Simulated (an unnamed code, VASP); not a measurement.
# Cross-check of Al31SiO48 (Si_Al) between VASP and the unnamed code

Aim: how closely do two programs agree when they are given the same cell, functional and k mesh? Of the first pair: The structure shown is the start of the unnamed-code relaxation below; VASP solves that cell, so the two are compared at the walk's first step.

Main program and level: unnamed code; plane waves, with VASP 6.6.1 beside it; HSE06.

### Step 1. The structure

The cell holds 80 atoms: 31 Al, 1 Si and 48 O. Cell: a = 10.278 Å, b = 10.278 Å, c = 10.278 Å, α = 55.3°, β = 55.3°, γ = 55.3°. It derives from Al2O3 (Al2O3 (R-3c)). Nearest the centre at fractional (0.426, 0.426, 0.426): Si32 at 0.27 Å, O59 at 2.09 Å, O46 at 2.09 Å, O45 at 2.09 Å, O61 at 2.10 Å, O42 at 2.10 Å, O44 at 2.10 Å, Al1 at 2.55 Å. The cell carries charge −1.

As a file:

```cif
data_structure
_symmetry_space_group_name_H-M 'P 1'
_symmetry_Int_Tables_number 1
_cell_length_a 10.2781
_cell_length_b 10.2781
_cell_length_c 10.2781
_cell_angle_alpha 55.345
_cell_angle_beta 55.345
_cell_angle_gamma 55.345
_cell_volume 684.72
loop_
_atom_site_label
_atom_site_type_symbol
_atom_site_fract_x
_atom_site_fract_y
_atom_site_fract_z
_atom_site_occupancy
Al1 Al 0.32813 0.32752 0.32875 1
Al2 Al 0.07431 0.07361 0.07490 1
Al3 Al 0.17618 0.17541 0.17683 1
Al4 Al 0.32291 0.32114 0.83014 1
Al5 Al 0.42472 0.42672 0.92867 1
Al6 Al 0.07624 0.07278 0.57506 1
Al7 Al 0.17606 0.17431 0.67734 1
Al8 Al 0.32196 0.82865 0.32353 1
Al9 Al 0.42741 0.92738 0.42531 1
Al10 Al 0.07351 0.57375 0.07684 1
Al11 Al 0.17502 0.67606 0.17661 1
Al12 Al 0.32421 0.82299 0.82493 1
Al13 Al 0.42720 0.92523 0.92609 1
Al14 Al 0.07323 0.57229 0.57506 1
Al15 Al 0.17288 0.67445 0.68116 1
Al16 Al 0.82945 0.32225 0.32247 1
Al17 Al 0.92810 0.42399 0.42801 1
Al18 Al 0.57449 0.07556 0.07409 1
Al19 Al 0.67675 0.17530 0.17564 1
Al20 Al 0.82436 0.32347 0.82433 1
Al21 Al 0.92547 0.42649 0.92655 1
Al22 Al 0.57458 0.07227 0.57371 1
Al23 Al 0.68054 0.17215 0.67586 1
Al24 Al 0.82372 0.82361 0.32481 1
Al25 Al 0.92606 0.92468 0.42776 1
Al26 Al 0.57306 0.57381 0.07379 1
Al27 Al 0.67525 0.67992 0.17338 1
Al28 Al 0.82402 0.82328 0.82446 1
Al29 Al 0.92614 0.92539 0.92670 1
Al30 Al 0.57336 0.57263 0.57392 1
Al31 Al 0.67599 0.67520 0.67657 1
Si32 Si 0.43665 0.43547 0.43727 1
O33 O 0.22262 0.02776 0.37527 1
O34 O 0.47259 0.12612 0.27729 1
O35 O 0.02853 0.37390 0.22322 1
O36 O 0.37466 0.22189 0.02912 1
O37 O 0.12682 0.27590 0.47322 1
O38 O 0.27668 0.47189 0.12737 1
O39 O 0.22177 0.02732 0.87625 1
O40 O 0.47232 0.12483 0.77798 1
O41 O 0.02602 0.37344 0.72402 1
O42 O 0.37645 0.20675 0.53244 1
O43 O 0.12276 0.27737 0.97626 1
O44 O 0.25280 0.47281 0.65261 1
O45 O 0.20720 0.53106 0.37700 1
O46 O 0.47387 0.65132 0.25317 1
O47 O 0.02803 0.87496 0.22235 1
O48 O 0.37419 0.72270 0.02661 1
O49 O 0.12566 0.77654 0.47287 1
O50 O 0.27810 0.97490 0.12339 1
O51 O 0.22182 0.52889 0.87975 1
O52 O 0.47232 0.62395 0.77812 1
O53 O 0.02809 0.87444 0.72337 1
O54 O 0.37447 0.71998 0.52783 1
O55 O 0.12416 0.77849 0.97341 1
O56 O 0.27698 0.96684 0.62732 1
O57 O 0.72341 0.02531 0.37478 1
O58 O 0.97556 0.12206 0.27877 1
O59 O 0.53185 0.37567 0.20802 1
O60 O 0.87567 0.22103 0.02863 1
O61 O 0.65160 0.25232 0.47425 1
O62 O 0.77741 0.47156 0.12614 1
O63 O 0.72285 0.02737 0.87575 1
O64 O 0.97282 0.12342 0.77978 1
O65 O 0.52723 0.37372 0.72132 1
O66 O 0.87910 0.22109 0.53019 1
O67 O 0.62673 0.27624 0.96814 1
O68 O 0.77756 0.47157 0.62526 1
O69 O 0.72074 0.52650 0.37503 1
O70 O 0.96750 0.62603 0.27750 1
O71 O 0.52965 0.87849 0.22240 1
O72 O 0.87521 0.72212 0.02862 1
O73 O 0.62468 0.77682 0.47290 1
O74 O 0.77922 0.97211 0.12474 1
O75 O 0.72202 0.52718 0.87465 1
O76 O 0.96486 0.62726 0.78199 1
O77 O 0.52792 0.87327 0.72261 1
O78 O 0.87403 0.72130 0.52851 1
O79 O 0.62806 0.78080 0.96528 1
O80 O 0.78144 0.96424 0.62845 1
```

### Step 2. The unnamed code: relaxation, HSE06

The unnamed code runs on its PAW soft_1 files.

The two programs are compared at the cell with which this relaxation starts, whose forces are those of its first step.

Input file input.yaml:

```yaml
crystal:
  checkpoint: "../qm1.relax.run"
  host: checkpoint
total_charge: -1
basis:
  ecutwfc: 420
  xc_grid: 2
hamiltonian:
  xc: hse06
  pseudopotentials: { kind: paw, paw: { folder: soft_1 } }
kpoints:
  mp_grid: { grid: [1, 1, 1] }
scf:
  occupations: { method: fixed }
  max_iter: 60
output:
  forces: true
  charged_corrections:
    epsilon: [3.29, 3.29, 3.26]
    static_epsilon: [9.66, 9.66, 11.75]
    defect_position: [0.426023, 0.426023, 0.426023]
relax:
  f_tol: 0.03
  max_steps: 40
  escape_saddle: false
checkpoint:
  read: "../qm1.relax.run"
  write: "../qm1.hrelax.run"
  compress: false
  write_wavefunctions: true
  write_every: 100000
```

The run is started by

```bash
$ dft run input.yaml --threads 8 --pin off --max-ram 18841MiB --backend cpu --events-out ev --progress --plain --runs-dir out
```

Numbers of over 12 decimals in the logs are rounded to 6 here.

Output:

```text
Warning: checkpoint.read: hamiltonian.xc differs: saved pbesol, current hse06; the SCF iterates under this deck's functional from the saved state
crystal.checkpoint: the structure is that of <dir>, a `relax` run, at its step 8: its result, under pbesol at a charge of -1 e; 80 atoms read, 0 with a starting moment; this deck's functional is hse06; crystal.structure_sha256 for this input is
exact exchange: scf.exx.singularity resolves to wigner_seitz, which cuts the screened interaction at the faces of the exchange supercell's Wigner-Seitz cell, so that each pair interacts once, at the shortest of its separations (the periodic images that this leaves out come, for a point-like exchange hole, to about 0.017 eV on a filled level). The cut falls within the interaction's reach, and what an exchange supercel [...]
Engine: dft, aarch64-unknown-linux-gnu
Pseudopotentials: kind: paw
Pseudopotential: Al, paw, valence charge 3, recommended cutoff 420 eV (normal), soft_1/Al.paw
Pseudopotential: Si, paw, valence charge 4, recommended cutoff 420 eV (normal), soft_1/Si.paw
Pseudopotential: O, paw, valence charge 6, recommended cutoff 420 eV (normal), soft_1/O.paw
Functional definition: HSE06
  parameter a = 0.25
  parameter omega = 0.11/bohr
  exchange = pbe_x - a*pbe_x_sr(omega) + a*exact_x_sr(omega)
  correlation = pbe_c
davidson cushion auto → on  (no smearing: the cushion is to keep the highest requested band from converging to the state above it; pin scf.eigensolver.cushion to override)
Crystal: 80 atoms, lattice volume = 684.717 Å³
Basis set: ecut = 420 eV, 13355 PW (Γ), exchange–correlation on 144×144×144 points (8 copies of the dense FFT grid, shifted against one another)
Bands: 273, of which v1, the nominal top of the filled ones, is band 193 counted from 1 (192 counted from 0)
Symmetry: 1 space group operations
Space group: P1 (ITA 1), of the structure as read, at distance tolerance 8.8e-5 Å
k-points: 1
Non-local potential: Al, projectors of the file, l = 0: 2, l = 1: 2, l = 2: 1
Non-local potential: Si, projectors of the file, l = 0: 2, l = 1: 2, l = 2: 1
Non-local potential: O, projectors of the file, l = 0: 2, l = 1: 2, l = 2: 1
PAW form: soft (Blöchl's): semilocal exchange-correlation on the pseudo side does not see the compensation charge
PAW frozen core: Al, regenerated for the run's functional, and the local potential with it (the file was generated under x = pbe(κ = 0.804, μ = 0.219515), c = pbe(β = 0.066725))
PAW frozen core: Si, regenerated for the run's functional, and the local potential with it (the file was generated under x = pbe(κ = 0.804, μ = 0.219515), c = pbe(β = 0.066725))
PAW frozen core: O, regenerated for the run's functional, and the local potential with it (the file was generated under x = pbe(κ = 0.804, μ = 0.219515), c = pbe(β = 0.066725))
PAW one-centre angular grid: Al, 110 points (default); XC on 64 Gauss nodes
PAW one-centre angular grid: Si, 110 points (default); XC on 64 Gauss nodes
PAW one-centre angular grid: O, 110 points (default); XC on 96 Gauss nodes
Initial density: read from a saved state, or passed on in memory by an earlier SCF of this step, an earlier step, the calling program or the single point that the run made first
Initial wavefunctions: pseudopotential atomic-orbital guess
Functional: x = pbe(κ = 0.804, μ = 0.219515), c = pbe(β = 0.066725), warm-up for x = pbe(κ = 0.804, μ = 0.219515) + 0.25 (exact − pbe) at short range (hse, ω = 0.207870 Å⁻¹), c = pbe(β = 0.066725); HSE06 as pw.x's `hse` composes it (authors' and Libxc's form: `xc: wpbeh`)
iter 1 solved again at ethr=3.38e-4 eV; its pass at ethr=1.00e-1 eV (dr2=1.30e0 eV) is discarded
SCF iter   1: F=—  HF=-44637.359655 eV  |F-HF|=—  |Δ(HF+E_count)|=         —  Δρ=1.61e-2  dr2=1.31e0  ethr=3.38e-4  ⟨swp⟩=10.0  Hψ=2110  notcnv=0
preconditioner: auto → none  [insulator: Δε(μ)=2.222 eV  Ē_g=17.505 eV  n_scr=174 (ndim 8)  ℏωp=27.9 eV  f_vac=0.000]
[...]
guard bands above this table: 25 of the run's 273 bands. The solve was not asked for them (output.publish_guard_bands: true or output.eigenvalues: true publishes all)
--- Relaxed structure (5 steps of the walk, 5 accepted, 0 SCFs on fresh bases) ---
  F+E_penalty+E_count = -44647.97429539 eV   max|allowed force component| = 1.673e-2 eV/Å
  atoms:
    - { symbol: Al, position: [0.328443, 0.327889, 0.329042] }
    - { symbol: Si, position: [0.438018, 0.436159, 0.438556] }
    - { symbol: Al, position: [0.074302, 0.073617, 0.074905] }
    - { symbol: Al, position: [0.176037, 0.175270, 0.176721] }
    - { symbol: O, position: [0.222574, 0.027743, 0.375110] }
    - { symbol: O, position: [0.472661, 0.125970, 0.277414] }
    - { symbol: O, position: [0.028539, 0.373745, 0.223189] }
    - { symbol: O, position: [0.374477, 0.221837, 0.029148] }
    - { symbol: O, position: [0.126638, 0.275998, 0.473302] }
    - { symbol: O, position: [0.276785, 0.471989, 0.127184] }
    - { symbol: Al, position: [0.322610, 0.321144, 0.830653] }
    - { symbol: Al, position: [0.424294, 0.426860, 0.928687] }
    - { symbol: Al, position: [0.076593, 0.072658, 0.575135] }
    - { symbol: Al, position: [0.176074, 0.174264, 0.677171] }
    - { symbol: O, position: [0.221557, 0.027415, 0.876206] }
    - { symbol: O, position: [0.472011, 0.124928, 0.778028] }
    - { symbol: O, position: [0.026068, 0.373449, 0.723951] }
    - { symbol: O, position: [0.376122, 0.206428, 0.532962] }
    - { symbol: O, position: [0.122522, 0.277439, 0.976306] }
    - { symbol: O, position: [0.252524, 0.472965, 0.653379] }
    - { symbol: Al, position: [0.322071, 0.829017, 0.323222] }
    - { symbol: Al, position: [0.427554, 0.927399, 0.424867] }
    - { symbol: Al, position: [0.073379, 0.573843, 0.077188] }
    - { symbol: Al, position: [0.174964, 0.675877, 0.176644] }
    - { symbol: O, position: [0.206735, 0.531577, 0.376631] }
    - { symbol: O, position: [0.474268, 0.652103, 0.252670] }
    - { symbol: O, position: [0.028104, 0.874928, 0.222125] }
    - { symbol: O, position: [0.374193, 0.722643, 0.026652] }
    - { symbol: O, position: [0.125775, 0.776570, 0.472542] }
    - { symbol: O, position: [0.278157, 0.974917, 0.123190] }
    - { symbol: Al, position: [0.324217, 0.823037, 0.825010] }
    - { symbol: Al, position: [0.427204, 0.925227, 0.925815] }
    - { symbol: Al, position: [0.073405, 0.572144, 0.574888] }
    - { symbol: Al, position: [0.172607, 0.674178, 0.681405] }
    - { symbol: O, position: [0.221344, 0.529070, 0.880164] }
    - { symbol: O, position: [0.472079, 0.623912, 0.778286] }
    - { symbol: O, position: [0.028422, 0.874240, 0.723278] }
    - { symbol: O, position: [0.374557, 0.719452, 0.527936] }
    - { symbol: O, position: [0.124037, 0.778665, 0.973367] }
    - { symbol: O, position: [0.277456, 0.966525, 0.626998] }
    - { symbol: Al, position: [0.829894, 0.322039, 0.322476] }
    - { symbol: Al, position: [0.928105, 0.423603, 0.428132] }
    - { symbol: Al, position: [0.574565, 0.075918, 0.073980] }
    - { symbol: Al, position: [0.676574, 0.175355, 0.175593] }
[...]
- { symbol: Al, position: [0.824414, 0.323474, 0.824380] }
    - { symbol: Al, position: [0.925166, 0.426502, 0.926548] }
    - { symbol: Al, position: [0.574466, 0.072283, 0.573669] }
    - { symbol: Al, position: [0.680766, 0.171847, 0.675686] }
[...]
- { symbol: Al, position: [0.823753, 0.823684, 0.324802] }
    - { symbol: Al, position: [0.926078, 0.924355, 0.427752] }
    - { symbol: Al, position: [0.572933, 0.573714, 0.073949] }
    - { symbol: Al, position: [0.675022, 0.680224, 0.173037] }
[...]
- { symbol: O, position: [0.624634, 0.776984, 0.472670] }
    - { symbol: O, position: [0.779362, 0.972104, 0.124625] }
    - { symbol: Al, position: [0.824036, 0.823282, 0.824420] }
    - { symbol: Al, position: [0.926035, 0.925311, 0.926620] }
    - { symbol: Al, position: [0.573429, 0.572719, 0.573994] }
    - { symbol: Al, position: [0.675877, 0.675071, 0.676463] }
    - { symbol: O, position: [0.721729, 0.527419, 0.874563] }
    - { symbol: O, position: [0.964448, 0.627240, 0.782539] }
    - { symbol: O, position: [0.528162, 0.873168, 0.722339] }
    - { symbol: O, position: [0.873936, 0.721025, 0.528756] }
    - { symbol: O, position: [0.628081, 0.781419, 0.964724] }
    - { symbol: O, position: [0.782004, 0.963877, 0.628379] }
```

Elapsed: 2.6 min, on 8 threads of Arm Neoverse V2, shared host; peak memory 1.9 GiB.

### Step 3. VASP: single point, HSE06, start cell, pair 1

The same cell, functional and mesh now go to VASP, with its own data sets.

Lines of VASP's logs that name or quote its potential files are left out.

The run reads the wave functions of an earlier VASP run, which isn't shown here.

Input file INCAR:

```
SYSTEM = Al31SiO48
PREC = Accurate
ENCUT = 520
EDIFF = 1E-06
NELM = 100
ISMEAR = 0
SIGMA = 0.01
LREAL = Auto
ALGO = Normal
LHFCALC = .TRUE.
AEXX = 0.25
GGA = PE
HFSCREEN = 0.208
LASPH = .TRUE.
NELECT = 386
NBANDS = 249
PRECFOCK = Fast
LORBIT = 11
LWAVE = .FALSE.
LCHARG = .FALSE.
ISIF = 2
```

Input file POSCAR:

```
Al31SiO48
1.0
    4.7733053271      2.7558691155      8.6752450701
   -4.7733053271      2.7558691155      8.6752450701
    0.0000000000     -5.5117382311      8.6752450701
Al Si O
31 1 48
Direct
    0.3281258247      0.3275184888      0.3287490876
    0.0743074206      0.0736064389      0.0748965607
    0.1761796892      0.1754139724      0.1768277216
    0.3229120170      0.3211375652      0.8301390887
    0.4247236375      0.4267165962      0.9286739735
    0.0762428870      0.0727802969      0.5750627583
    0.1760599345      0.1743095751      0.6773388637
    0.3219636555      0.8286479831      0.3235260827
    0.4274094183      0.9273814160      0.4253094251
    0.0735096411      0.5737458163      0.0768422423
    0.1750227267      0.6760568814      0.1766147023
    0.3242137989      0.8229947980      0.8249277361
    0.4272007080      0.9252266747      0.9260900356
    0.0732324390      0.5722872526      0.5750579307
    0.1728837750      0.6744538267      0.6811596215
    0.8294473199      0.3222518161      0.3224692474
    0.9281009600      0.4239934632      0.4280114845
    0.5744941556      0.0755568707      0.0740945107
    0.6767538531      0.1753032155      0.1756387403
    0.8243621440      0.3234714957      0.8243262084
    0.9254734578      0.4264911308      0.9265547892
    0.5745789882      0.0722658455      0.5737091580
    0.6805446128      0.1721524540      0.6758567543
    0.8237208611      0.8236075224      0.3248054135
    0.9260550443      0.9246815726      0.4277608596
    0.5730582349      0.5738105438      0.0737871121
    0.6752539815      0.6799228637      0.1733812408
    0.8240230522      0.8232797518      0.8244602213
    0.9261362449      0.9253902209      0.9267021382
    0.5733589692      0.5726320096      0.5739157073
    0.6759875891      0.6751984085      0.6765718188
    0.4366521251      0.4354695064      0.4372669688
    0.2226198463      0.0277563427      0.3752687301
    0.4725926170      0.1261236848      0.2772896137
    0.0285292258      0.3739037383      0.2232240584
    0.3746602643      0.2218852059      0.0291238863
    0.1268208256      0.2759022170      0.4732153244
    0.2766770401      0.4718864256      0.1273743249
    0.2217742197      0.0273160955      0.8762535709
    0.4723180819      0.1248253308      0.7779798148
    0.0260240223      0.3734444964      0.7240173219
    0.3764493594      0.2067482939      0.5324417231
    0.1227591867      0.2773719654      0.9762640856
    0.2527991291      0.4728085206      0.6526143951
    0.2071966924      0.5310615814      0.3769959837
    0.4738717468      0.6513229975      0.2531688528
    0.0280290388      0.8749610331      0.2223460911
    0.3741903248      0.7227024953      0.0266128470
    0.1256568442      0.7765408307      0.4728696464
    0.2781049811      0.9749034828      0.1233865432
    0.2218214383      0.5288897902      0.8797487627
    0.4723151270      0.6239490474      0.7781241418
    0.0280889927      0.8744444473      0.7233694464
    0.3744734883      0.7199785183      0.5278250457
    0.1241603638      0.7784908090      0.9734075285
    0.2769760253      0.9668441092      0.6273187058
    0.7234083773      0.0253059574      0.3747815344
    0.9755646869      0.1220577937      0.2787650339
    0.5318458052      0.3756651402      0.2080206531
    0.8756654187      0.2210257538      0.0286340398
    0.6515996695      0.2523195336      0.4742516617
    0.7774093032      0.4715612797      0.1261412328
    0.7228525455      0.0273652945      0.8757497132
    0.9728241834      0.1234236690      0.7797838756
    0.5272344625      0.3737217601      0.7213189853
    0.8791009582      0.2210850165      0.5301943645
    0.6267327428      0.2762353651      0.9681390330
    0.7775581842      0.4715708443      0.6252644749
    0.7207395945      0.5265001867      0.3750311618
    0.9674952441      0.6260299725      0.2774972005
    0.5296531987      0.8784856923      0.2223979856
    0.8752067462      0.7221151357      0.0286189285
    0.6246753760      0.7768181681      0.4729012273
    0.7792162676      0.9721081815      0.1247388631
    0.7220164927      0.5271777099      0.8746468936
    0.9648634537      0.6272632187      0.7819930018
    0.5279239561      0.8732693482      0.7226089457
    0.8740313000      0.7212993983      0.5285105131
    0.6280570059      0.7808033630      0.9652820137
    0.7814415525      0.9642419267      0.6284544078
```

Input file KPOINTS:

```
Automatic mesh
0
Gamma
1 1 1
0 0 0
```

PAW data sets: Al, Si and O (PBE family, release 64).

The run is started by

```bash
$ export OMP_NUM_THREADS=3
$ mpirun -np 1 vasp_gam
```

Output:

```text
[banner, memory and clock lines left out]
running    1 mpi-ranks, on    1 nodes
[...]
Offloading initialized ...    1 GPUs detected
[...]
LDA part: xc-table for (Slater+PW92), standard interpolation
 found WAVECAR, reading the header
 POSCAR, INCAR and KPOINTS ok, starting setup
[...]
reading WAVECAR
 the WAVECAR file was read successfully
 initial charge from wavefunction
 entering main loop
       N       E                     dE             d eps       ncg     rms          rms(c)
DAV:   1    -0.707461364992E+03   -0.70746E+03   -0.17405E+01   604   0.868E+00    0.389E+01
DAV:   2    -0.707588144390E+03   -0.12678E+00   -0.49579E-01   620   0.151E+00    0.288E+01
DAV:   3    -0.707558157328E+03    0.29987E-01   -0.29899E-02   572   0.371E-01    0.182E+01
DAV:   4    -0.707549580410E+03    0.85769E-02   -0.58183E-03   572   0.157E-01    0.110E+01
[...]
DAV:  10    -0.707545135538E+03    0.80475E-05   -0.43933E-06   516   0.568E-03    0.422E-01
DAV:  11    -0.707545134017E+03    0.15215E-05   -0.18261E-06   388   0.400E-03    0.246E-01
DAV:  12    -0.707545134248E+03   -0.23135E-06   -0.83586E-07   348   0.280E-03
   1 F= -.70754513E+03 E0= -.70754513E+03  d E =-.331484E-23
```

Parts of OUTCAR (step 3):

```text
  FREE ENERGIE OF THE ION-ELECTRON SYSTEM (eV)
  ---------------------------------------------------
  free  energy   TOTEN  =      -707.5451342480 eV

  energy  without entropy=     -707.5451342480  energy(sigma->0) =     -707.54513425
```

The run ends at a pressure of 3.54 GPa, with forces up to 0.12 eV/Å.

### Step 4. Comparison

Known differences besides the potentials themselves: exact exchange at q = 0 is treated differently, which shows on coarse meshes; VASP keeps PBE cores, the unnamed code makes them for the functional; fixed occupations in the unnamed code, narrow Gaussian smearing in VASP; the cutoff is 420 eV in the unnamed code and 520 eV in VASP (PREC = Accurate, projectors in real space); VASP takes a coarser grid for exact exchange (PRECFOCK = Fast). Total energies have different zeros and are not compared.

Forces on 10 of the 80 atoms, those with the largest forces and the largest differences (eV/Å; atoms numbered as in POSCAR):

```csv
atom,"unnamed code x, y, z","VASP x, y, z"
Al3,"0.000, 0.003, -0.035","0.000, 0.005, -0.005"
Al19,"-0.038, -0.003, -0.006","-0.031, -0.005, 0.022"
Al29,"-0.002, -0.002, -0.026","-0.002, -0.001, 0.004"
Si32,"0.011, -0.003, 0.110","0.013, -0.003, 0.089"
O42,"-0.002, -0.089, -0.061","0.001, -0.086, -0.049"
O44,"-0.042, -0.074, 0.101","-0.030, -0.068, 0.097"
O45,"-0.081, 0.047, -0.060","-0.081, 0.041, -0.048"
O46,"-0.042, 0.078, 0.098","-0.043, 0.063, 0.095"
O59,"0.079, 0.044, -0.060","0.075, 0.045, -0.048"
O61,"0.082, -0.002, 0.100","0.071, 0.005, 0.093"
```

The forces differ by 11 meV/Å r.m.s., which is 35.5 % of the r.m.s. force of 0.031 eV/Å (both taken over all components). VASP's last cycles still show a density residual of 2e-02, so its state may not be settled. The cell carries a charge of -1 e against a uniform background, so its pressure also hangs on how the neutralising background is counted, and in a defect's cell a gap may be the spacing between its levels.

### Step 5. The unnamed code: relaxation, HSE06

This run makes the geometry at which the two programs are then compared.

The structure compared here is the end of the unnamed-code relaxation.

This is the run of step 2 again, met here at its other cell.

[end of part 1 of 2]

[Lines on the potential files, build, host, timing and source positions are cut from VASP's logs without a mark.]

[Logs are printed without paths, hosts, clocks, repeated set-up lines and the standing remarks that a program may print on its own settings, such as how far it seeks lower states.]

[Hosts, paths, dates, database ids (printed as entryN), source tags and the programs' standing remarks are cut or masked in the printed files.]

[VASP runs that did not converge can be left out without a line of their own.]
